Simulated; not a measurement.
# ZrAl: what symmetry allows forces and stress to be

```
Zr Al
1.0
     1.68934   -5.44784    0.00000
     1.68934    5.44784    0.00000
     0.00000    0.00000    4.26311
Zr Al
2 2
Direct
  0.15932 0.84068 0.75000
  0.84068 0.15932 0.27111
  0.42872 0.57128 0.75000
  0.57128 0.42872 0.25000
```

Theory: DFT PBE, scalar-relativistic, plane waves, PAW.

Plane waves to 420 eV, a k mesh through Γ of 12×12×10 on the computed 4-atom cell and Gaussian smearing (0.10 eV); no spin polarisation.

This distorted cell has space group Cm, with 2 operations.

Q: Without a calculation: in which directions can each atom feel a force?

A: A force must be left unchanged by every operation that keeps its atom in place, so it lies in the space that those operations leave fixed. Atoms that the group maps onto each other feel forces of one size.
```
atom site symmetry operations at the site equivalent to atom allowed force (Cartesian)
 Zr1              m                       2                   1  in the plane normal to (1.00, 0.00, 0.00)
 Zr2              m                       2                   2  in the plane normal to (1.00, 0.00, 0.00)
 Al3              m                       2                   3  in the plane normal to (1.00, 0.00, 0.00)
 Al4              m                       2                   4  in the plane normal to (1.00, 0.00, 0.00)
```

That leaves 8 independent force components of 12, tied by 2 conditions that the forces sum to zero, so 6 remain. A relaxation in this cell that keeps the symmetry moves the atoms in these directions alone.

Q: And the stress tensor?

A: It must be invariant under the point group, which leaves 4 independent components: xz, xy vanish.

Q: Do the computed values obey this?

A: Yes. Forces (eV/Å):
```
Zr1  0.000 -0.028  0.052
Zr2  0.000  0.063 -0.639
Al3  0.000 -0.007  0.530
Al4  0.000 -0.028  0.057
```

Stress (GPa, compression positive, xx yy zz yz xz xy): 0.31 0.82 1.42 -0.73 0.00 0.00. The program imposes the same operations on density, forces and stress, so this confirms the analysis and is no independent test of the calculation.

Cost: the PBE single point behind this (4 atoms in its input) took 2.4 min (wall time) on one thread (processor not recorded). The command was `dft run input.yaml --threads 1 --pin off --max-ram 1331MiB --backend cpu --events-out ev --progress --plain --runs-dir out`. The program was a development build.
